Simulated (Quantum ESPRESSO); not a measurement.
# ScS (Fm-3m) in Quantum ESPRESSO: convergence with smearing width

Aim: find how far smearing width must go before the results for ScS settle, at PBEsol. This setting moves, with any that are tied to it; all else stays.

Program: Quantum ESPRESSO 7.5. These are calculated values, not measurements. Logs are shortened: lines on timing, memory, paths and dates and some standing lists are left out, and cuts for length are marked.

### 1 The crystal as given

It takes space group Fm-3m (No. 225, cubic). The conventional cell has a = 5.166 Å, b = 5.166 Å, c = 5.166 Å, α = 90.00°, β = 90.00°, γ = 90.00°. Around Sc (site symmetry m-3m) lie 6 S at 2.58 Å. Around S (site symmetry m-3m) lie 6 Sc at 2.58 Å.

### 2 With smearing width 0.5 eV

The input, pw.in:

```
&CONTROL
  calculation = 'scf'
  prefix = 'pwscf'
  outdir = './tmp'
  pseudo_dir = './pseudo'
  tprnfor = .true.
  tstress = .true.
  disk_io = 'nowf'
/
&SYSTEM
  ibrav = 0
  nat = 2
  ntyp = 2
  ecutwfc = 78
  nbnd = 15
  occupations = 'smearing'
  smearing = 'mv'
  degauss = 0.03674932
/
&ELECTRONS
  conv_thr = 4d-10
  electron_maxstep = 120
  mixing_beta = 0.5
/
ATOMIC_SPECIES
Sc    44.9559 Sc.upf
S     32.0600 S.upf
CELL_PARAMETERS angstrom
   0.0000000000    2.5830000000    2.5830000000
   2.5830000000    0.0000000000    2.5830000000
   2.5830000000    2.5830000000    0.0000000000
ATOMIC_POSITIONS crystal
Sc     0.5000000000    0.5000000000    0.5000000000
S      0.0000000000    0.0000000000    0.0000000000
K_POINTS automatic
9 9 9 0 0 0
```

Potentials or basis: PseudoDojo 0.4.1 SR PBEsol standard.

Started as:

```console
$ OMP_NUM_THREADS=1 pw.x -in pw.in > pw.out
```

It took 15 s on 1 thread of Intel Xeon Platinum 8559C (Emerald Rapids), shared host; peak memory 0.07 GiB.

What came out:

* Free energy: -1618.8363 eV
* Pressure: -1.2 GPa
* Band gap on the k mesh: none (metal or under the smearing width)

### 3 With smearing width 0.3 eV

pw.in: that of step 2 with these lines changed.

```diff
@@ -17,3 +17,3 @@
   smearing = 'mv'
-  degauss = 0.03674932
+  degauss = 0.02204959
 /
```

Potentials or basis: PseudoDojo 0.4.1 SR PBEsol standard.

Started as:

```console
$ OMP_NUM_THREADS=1 pw.x -in pw.in > pw.out
```

It took 14 s on 1 thread of Intel Xeon Platinum 8559C (Emerald Rapids), shared host; peak memory 0.07 GiB.

Results:

| Property | Result |
| --- | --- |
| Free energy | -1618.8320 eV |
| Pressure | -1.3 GPa |
| Band gap on the k mesh | none (metal or under the smearing width) |

### 4 With smearing width 0.2 eV

pw.in: that of step 3 with these lines changed.

```diff
@@ -17,3 +17,3 @@
   smearing = 'mv'
-  degauss = 0.02204959
+  degauss = 0.01469973
 /
```

Started as:

```console
$ OMP_NUM_THREADS=1 pw.x -in pw.in > pw.out
```

Wall time 14 s (1 thread of Intel Xeon Platinum 8559C (Emerald Rapids), shared host); peak memory 0.07 GiB.

What came out:

```yaml
Free_energy: -1618.8320 eV
Pressure: -1.3 GPa
Band_gap_on_the_k_mesh: none (metal or under the smearing width)
```

### 5 With smearing width 0.136 eV

pw.in: that of step 4 with these lines changed.

```diff
@@ -17,3 +17,3 @@
   smearing = 'mv'
-  degauss = 0.01469973
+  degauss = 0.00999582
 /
```

Started as:

```console
$ OMP_NUM_THREADS=1 pw.x -in pw.in > pw.out
```

Wall time 14 s (1 thread of Intel Xeon Platinum 8559C (Emerald Rapids), shared host); peak memory 0.07 GiB.

Results:

- Free energy: -1618.8315 eV
- Pressure: -1.3 GPa
- Band gap on the k mesh: none (metal or under the smearing width)

### 6 With smearing width 0.1 eV

pw.in: that of step 5 with these lines changed.

```diff
@@ -17,3 +17,3 @@
   smearing = 'mv'
-  degauss = 0.00999582
+  degauss = 0.00734986
 /
```

Potentials or basis: PseudoDojo 0.4.1 SR PBEsol standard.

Started as:

```console
$ OMP_NUM_THREADS=1 pw.x -in pw.in > pw.out
```

Wall time 14 s (1 thread of Intel Xeon Platinum 8559C (Emerald Rapids), shared host); peak memory 0.07 GiB.

Results (log left out):

```
Free energy            : -1618.8311 eV
Pressure               : -1.3 GPa
Band gap on the k mesh : none (metal or under the smearing width)
```

### 7 With smearing width 0.05 eV

pw.in: that of step 6 with these lines changed.

```diff
@@ -17,3 +17,3 @@
   smearing = 'mv'
-  degauss = 0.00734986
+  degauss = 0.00367493
 /
```

Started as:

```console
$ OMP_NUM_THREADS=1 pw.x -in pw.in > pw.out
```

It took 14 s on 1 thread of Intel Xeon Platinum 8559C (Emerald Rapids), shared host; peak memory 0.07 GiB.

Results (log left out):

```yaml
Free_energy: -1618.8310 eV
Pressure: -1.3 GPa
Band_gap_on_the_k_mesh: none (metal or under the smearing width)
```

### 8 With smearing width 0.025 eV

pw.in: that of step 7 with these lines changed.

```diff
@@ -17,3 +17,3 @@
   smearing = 'mv'
-  degauss = 0.00367493
+  degauss = 0.00183747
 /
```

Started as:

```console
$ OMP_NUM_THREADS=1 pw.x -in pw.in > pw.out
```

Run time: 14 s. Hardware: 1 thread of Intel Xeon Platinum 8559C (Emerald Rapids), shared host; peak memory 0.07 GiB.

It converged, with:

- Free energy: -1618.8308 eV
- Pressure: -1.3 GPa
- Band gap on the k mesh: none (metal or under the smearing width)

### 9 With smearing width 0.01 eV

pw.in: that of step 8 with these lines changed.

```diff
@@ -17,3 +17,3 @@
   smearing = 'mv'
-  degauss = 0.00183747
+  degauss = 0.00073499
 /
```

Potentials or basis: PseudoDojo 0.4.1 SR PBEsol standard.

Started as:

```console
$ OMP_NUM_THREADS=1 pw.x -in pw.in > pw.out
```

pw.out:

```text
This program is part of the open-source Quantum ESPRESSO suite
     for quantum simulation of materials; please cite
         "P. Giannozzi et al., J. Phys.:Condens. Matter 21 395502 (2009);
         "P. Giannozzi et al., J. Phys.:Condens. Matter 29 465901 (2017);
         "P. Giannozzi et al., J. Chem. Phys. 152 154105 (2020);
     in publications or presentations arising from this work. More details at

     Message from routine setup:
     using ibrav=0 with symmetry is DISCOURAGED, use correct ibrav instead

     G-vector sticks info
     --------------------
     sticks:   dense  smooth     PW     G-vecs:    dense   smooth      PW
     Sum        1027    1027    313                21595    21595    3527

     Using Slab Decomposition

     bravais-lattice index     =            0
     lattice parameter (alat)  =       6.9030  a.u.
     unit-cell volume          =     232.5947 (a.u.)^3
     number of atoms/cell      =            2
     number of atomic types    =            2
     number of electrons       =        17.00
     number of Kohn-Sham states=           15
     kinetic-energy cutoff     =      78.0000  Ry
     charge density cutoff     =     312.0000  Ry
     scf convergence threshold =      4.0E-10
     mixing beta               =       0.5000
     number of iterations used =            8  plain     mixing
     Exchange-correlation= PBESOL
                           (   1   4  10   8   0   0   0)

     celldm(1)=   6.903006  celldm(2)=   0.000000  celldm(3)=   0.000000
     celldm(4)=   0.000000  celldm(5)=   0.000000  celldm(6)=   0.000000

     crystal axes: (cart. coord. in units of alat)
               a(1) = (   0.000000   0.707107   0.707107 )
               a(2) = (   0.707107   0.000000   0.707107 )
               a(3) = (   0.707107   0.707107   0.000000 )

     reciprocal axes: (cart. coord. in units 2 pi/alat)
               b(1) = ( -0.707107  0.707107  0.707107 )
               b(2) = (  0.707107 -0.707107  0.707107 )
               b(3) = (  0.707107  0.707107 -0.707107 )

     PseudoPot. # 1 for Sc read from file:
     Sc.upf
     Pseudo is Norm-conserving + core correction, Zval = 11.0
     Generated using ONCVPSP code by D. R. Hamann
     Using radial grid of 1642 points,  6 beta functions with:
                l(1) =   0
                l(2) =   0
                l(3) =   1
                l(4) =   1
                l(5) =   2
                l(6) =   2

     PseudoPot. # 2 for S  read from file:
     S.upf
     Pseudo is Norm-conserving + core correction, Zval =  6.0
     Generated using ONCVPSP code by D. R. Hamann
     Using radial grid of 1146 points,  6 beta functions with:
                l(1) =   0
                l(2) =   0
                l(3) =   1
                l(4) =   1
                l(5) =   2
                l(6) =   2

     atomic species   valence    mass     pseudopotential
     Sc               11.00    44.95590     Sc( 1.00)
     S                 6.00    32.06000     S ( 1.00)

     48 Sym. Ops., with inversion, found

   Cartesian axes

     site n.     atom                  positions (alat units)
         1        Sc     tau(   1) = (   0.7071068   0.7071068   0.7071068  )
         2        S      tau(   2) = (   0.0000000   0.0000000   0.0000000  )

     number of k points=    35  Marzari-Vanderbilt smearing, width (Ry)=  0.0007
                       cart. coord. in units 2pi/alat
        k(    1) = (   0.0000000   0.0000000   0.0000000), wk =   0.0027435
        k(    2) = (   0.0785674   0.0785674  -0.0785674), wk =   0.0219479
        k(    3) = (   0.1571348   0.1571348  -0.1571348), wk =   0.0219479
        k(    4) = (   0.2357023   0.2357023  -0.2357023), wk =   0.0219479
        k(    5) = (   0.3142697   0.3142697  -0.3142697), wk =   0.0219479
        k(    6) = (   0.1571348   0.0000000  -0.0000000), wk =   0.0164609
[... 27 lines left out ...]
        k(   34) = (  -0.0000000  -0.4714045   0.6285394), wk =   0.0658436
        k(   35) = (  -0.0785674  -0.3928371   0.7071068), wk =   0.0658436

     Dense  grid:    21595 G-vectors     FFT dimensions: (  40,  40,  40)

     Initial potential from superposition of free atoms

     starting charge      16.9975, renormalised to      17.0000
     Starting wfcs are   14 randomized atomic wfcs +    1 random wfcs

     Self-consistent Calculation

     iteration #  1     ecut=    78.00 Ry     beta= 0.50
     Davidson diagonalization with overlap
     ethr =  1.00E-02,  avg # of iterations =  4.2

     Threshold (ethr) on eigenvalues was too large:
     Diagonalizing with lowered threshold

     Davidson diagonalization with overlap
     ethr =  2.05E-04,  avg # of iterations =  3.4

     total energy              =    -118.96980817 Ry
     estimated scf accuracy    <       0.04040452 Ry

     iteration #  2     ecut=    78.00 Ry     beta= 0.50
     Davidson diagonalization with overlap
     ethr =  2.38E-04,  avg # of iterations =  2.4

     total energy              =    -118.98048655 Ry
     estimated scf accuracy    <       0.00747306 Ry

     iteration #  3     ecut=    78.00 Ry     beta= 0.50
     Davidson diagonalization with overlap
     ethr =  4.40E-05,  avg # of iterations =  2.1

     total energy              =    -118.98184282 Ry
     estimated scf accuracy    <       0.00053420 Ry

     iteration #  4     ecut=    78.00 Ry     beta= 0.50
     Davidson diagonalization with overlap
     ethr =  3.14E-06,  avg # of iterations =  4.6

     total energy              =    -118.98186432 Ry
     estimated scf accuracy    <       0.00002781 Ry

     iteration #  5     ecut=    78.00 Ry     beta= 0.50
     Davidson diagonalization with overlap
     ethr =  1.64E-07,  avg # of iterations =  2.7

     total energy              =    -118.98187158 Ry
     estimated scf accuracy    <       0.00000045 Ry

     iteration #  6     ecut=    78.00 Ry     beta= 0.50
     Davidson diagonalization with overlap
     ethr =  2.63E-09,  avg # of iterations =  3.1

     total energy              =    -118.98187176 Ry
     estimated scf accuracy    <       0.00000010 Ry

     iteration #  7     ecut=    78.00 Ry     beta= 0.50
     Davidson diagonalization with overlap
     ethr =  5.65E-10,  avg # of iterations =  2.3

     End of self-consistent calculation

          k = 0.0000 0.0000 0.0000 (  2733 PWs)   bands (ev):

   -37.6892 -16.3908 -16.3908 -16.3908  -3.1977   9.4188   9.4188   9.4188
    12.0364  12.0364  12.0364  12.5526  12.5526  14.9468  20.9276

          k = 0.0786 0.0786-0.0786 (  2710 PWs)   bands (ev):

   -37.6870 -16.4153 -16.3929 -16.3929  -3.0572   8.5879   9.0022   9.0022
    12.2536  12.2536  12.2703  13.1238  13.1238  15.6061  20.7466

          k = 0.1571 0.1571-0.1571 (  2707 PWs)   bands (ev):

   -37.6817 -16.4767 -16.3983 -16.3983  -2.6752   7.0912   8.2849   8.2849
    12.6064  12.7638  12.7638  14.3778  14.3778  16.7353  20.1620

          k = 0.2357 0.2357-0.2357 (  2695 PWs)   bands (ev):

   -37.6756 -16.5451 -16.4045 -16.4045  -2.1784   5.7405   7.7091   7.7091
    13.1272  13.4651  13.4651  15.7352  15.7352  16.4334  19.9240

          k = 0.3143 0.3143-0.3143 (  2719 PWs)   bands (ev):

   -37.6716 -16.5891 -16.4085 -16.4085  -1.7996   4.9206   7.4024   7.4024
    13.9752  14.0695  14.0695  15.1775  16.8302  16.8302  18.6189

          k = 0.1571 0.0000-0.0000 (  2701 PWs)   bands (ev):

   -37.6864 -16.4138 -16.3982 -16.3982  -3.0166   8.2077   9.0749   9.0749
    11.7418  12.6469  12.6783  12.6783  13.4055  15.9835  20.8882

          k = 0.2357 0.0786-0.0786 (  2714 PWs)   bands (ev):

   -37.6821 -16.4586 -16.4061 -16.4022  -2.7328   7.2097   8.4332   8.5906
    11.8013  12.9071  13.1675  13.5847  14.2844  17.1773  20.4047

          k = 0.3143 0.1571-0.1571 (  2707 PWs)   bands (ev):

   -37.6763 -16.5215 -16.4128 -16.4092  -2.2978   6.1096   7.7024   7.9948
    12.2677  13.5537  13.7074  14.6664  15.5135  17.3768  19.8254

          k = 0.3928 0.2357-0.2357 (  2711 PWs)   bands (ev):

   -37.6716 -16.5707 -16.4181 -16.4153  -1.8937   5.2491   7.2964   7.5621
    12.9962  14.1465  14.2977  15.6404  15.6926  17.1849  18.6226

          k =-0.2357-0.3928 0.3928 (  2719 PWs)   bands (ev):
[... 79 lines left out ...]
          k = 0.3143 0.1571-0.0000 (  2704 PWs)   bands (ev):

   -37.6776 -16.4926 -16.4262 -16.4057  -2.4411   6.4785   8.0427   8.1088
    11.8889  13.2813  13.6991  13.9759  15.2054  17.9772  19.9255

          k = 0.3928 0.2357-0.0786 (  2713 PWs)   bands (ev):

   -37.6725 -16.5344 -16.4418 -16.4132  -2.0777   5.8075   7.4231   7.6799
    12.4016  13.8085  14.2536  14.5295  15.9714  17.7596  18.9429

          k =-0.2357-0.3928 0.5500 (  2697 PWs)   bands (ev):

   -37.6692 -16.5627 -16.4477 -16.4208  -1.8163   5.3709   7.0546   7.4479
    13.1165  13.9827  14.3559  15.2481  15.9208  17.2098  18.9639

          k = 0.4714 0.1571-0.0000 (  2698 PWs)   bands (ev):

   -37.6706 -16.5272 -16.4491 -16.4319  -2.0959   5.9200   7.7242   7.8045
    11.3961  13.6372  14.5401  14.5465  15.5319  17.5019  19.3678

          k =-0.1571-0.4714 0.6285 (  2716 PWs)   bands (ev):

   -37.6675 -16.5380 -16.4689 -16.4391  -1.8969   5.8728   7.0316   7.5418
    12.0882  14.1881  14.3141  14.6809  15.5171  17.6928  19.1025

          k =-0.0786-0.3928 0.5500 (  2701 PWs)   bands (ev):

   -37.6668 -16.5350 -16.4856 -16.4355  -1.8084   5.8709   6.6836   7.3998
    12.9876  13.6097  14.5122  14.8732  15.3112  18.0861  19.3958

          k = 0.0000-0.3143 0.4714 (  2706 PWs)   bands (ev):

   -37.6688 -16.5346 -16.4755 -16.4238  -1.8807   5.7509   6.9802   7.4148
    12.9756  13.9408  14.2019  14.4150  16.0820  17.9204  19.2636

          k =-0.0786-0.5500 0.7071 (  2723 PWs)   bands (ev):

   -37.6660 -16.5397 -16.4640 -16.4547  -1.9640   6.0258   7.5500   7.6326
    11.1248  13.8458  14.4939  14.7199  15.2062  16.6084  20.6172

          k =-0.0000-0.4714 0.6285 (  2699 PWs)   bands (ev):

   -37.6655 -16.5250 -16.4910 -16.4508  -1.8690   6.2584   6.7264   7.4677
    11.9731  14.1398  14.3740  14.6948  14.8639  17.7379  20.1807

          k =-0.0786-0.3928 0.7071 (  2706 PWs)   bands (ev):

   -37.6658 -16.5180 -16.4926 -16.4552  -1.8363   6.2513   6.7676   7.1234
    12.7916  13.5443  14.3427  14.7104  14.9569  18.9971  19.5230

     the Fermi energy is    12.3918 ev

!    total energy              =    -118.98187178 Ry
     estimated scf accuracy    <          4.0E-10 Ry
     smearing contrib. (-TS)   =      -0.00000374 Ry
     internal energy E=F+TS    =    -118.98186804 Ry

     The total energy is F=E-TS. E is the sum of the following terms:
     one-electron contribution =     -29.48144942 Ry
     hartree contribution      =      21.53763019 Ry
     xc contribution           =     -22.56854259 Ry
     ewald contribution        =     -88.46950622 Ry

     convergence has been achieved in   7 iterations

     Forces acting on atoms (cartesian axes, Ry/au):

     atom    1 type  1   force =     0.00000000   -0.00000000   -0.00000000
     atom    2 type  2   force =    -0.00000000    0.00000000    0.00000000

     Total force =     0.000000     Total SCF correction =     0.000000

     Computing stress (Cartesian axis) and pressure

          total   stress  (Ry/bohr**3)                   (kbar)     P=      -13.38
  -0.00009099  -0.00000000  -0.00000000          -13.38       -0.00       -0.00
  -0.00000000  -0.00009099  -0.00000000           -0.00      -13.38       -0.00
  -0.00000000  -0.00000000  -0.00009099           -0.00       -0.00      -13.38

=------------------------------------------------------------------------------=
   JOB DONE.
=------------------------------------------------------------------------------=
```

Run time: 11 s. Hardware: 1 thread of Intel Xeon Platinum 8559C (Emerald Rapids), shared host; peak memory 0.07 GiB.

What came out:

```
Free energy            : -1618.8308 eV
Pressure               : -1.3 GPa
Band gap on the k mesh : none (metal or under the smearing width)
```

### 10 The series at a glance

| smearing width | energy less the tightest run, at zero smearing (meV/atom) | pressure (GPa) | SCF cycles | CPU time (s) | peak memory (GiB) |
| --- | --- | --- | --- | --- | --- |
| 0.5 eV | -2.71 | -1.17 | 10 | 15 | 0.07 |
| 0.3 eV | -0.61 | -1.29 | 9 | 14 | 0.07 |
| 0.2 eV | -0.57 | -1.29 | 9 | 14 | 0.07 |
| 0.136 eV | -0.31 | -1.30 | 9 | 14 | 0.07 |
| 0.1 eV | -0.11 | -1.31 | 9 | 14 | 0.07 |
| 0.05 eV | -0.11 | -1.32 | 9 | 14 | 0.07 |
| 0.025 eV | 0.00 | -1.34 | 9 | 14 | 0.07 |
| 0.01 eV | 0.00 | -1.34 | 7 | 11 | 0.07 |

Against the tightest run, the energy stays within 1 meV/atom from 0.3 eV on; the pressure stays within 0.1 GPa from 0.3 eV on. Narrower smearing needs a denser k mesh, so at a fixed mesh the narrowest width isn't the most accurate. The tightest run that finished is the yardstick and may itself not be fully converged.
